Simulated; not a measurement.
BaHg: a sublattice moved along a line

All numbers below come from DFT PBE, scalar-relativistic, plane waves, PAW. Settings: plane waves to 420 eV, k-mesh 12×12×12 (Γ-centred), Gaussian smearing 0.15 eV. Spin–orbit coupling is left out, which can shift energies with elements as heavy as these. No spin polarisation. Energies are free energies at this smearing, counted from the undisturbed cell; pressure is positive in compression.

The undisturbed cell (as given, not relaxed at this level; it stands at 0.4 GPa, and it needn't be the usual structure):

```
Ba Hg
1.0
     4.17876    0.00000    0.00000
     0.00000    4.17876    0.00000
     0.00000    0.00000    4.17876
Ba Hg
1 1
Direct
  0.00000 0.00000 0.00000
  0.50000 0.50000 0.50000
```

Every Ba atom is moved by x along the Cartesian unit vector (1.000, 0.000, 0.000); the cell and all other atoms stay fixed. The cell is metallic on the mesh throughout.

```csv
x (Å),ΔE (meV/cell),force along x on the moved atoms (eV/Å),pressure (GPa)
-0.5000,178.8,0.73,1.9
-0.2500,43.9,0.35,0.8
0.0000,0.0,0.00,0.4
0.3750,99.6,-0.54,1.3
```

Cost: 4 of the runs behind this (PBE single point; inputs of 2 atoms) took 7.2 to 32 s of wall time each, on one thread (processor not recorded). Launch command: `dft run input.yaml --threads 1 --pin off --max-ram 1228MiB --backend cpu --events-out ev --progress --plain --runs-dir out`. The program was a development build.
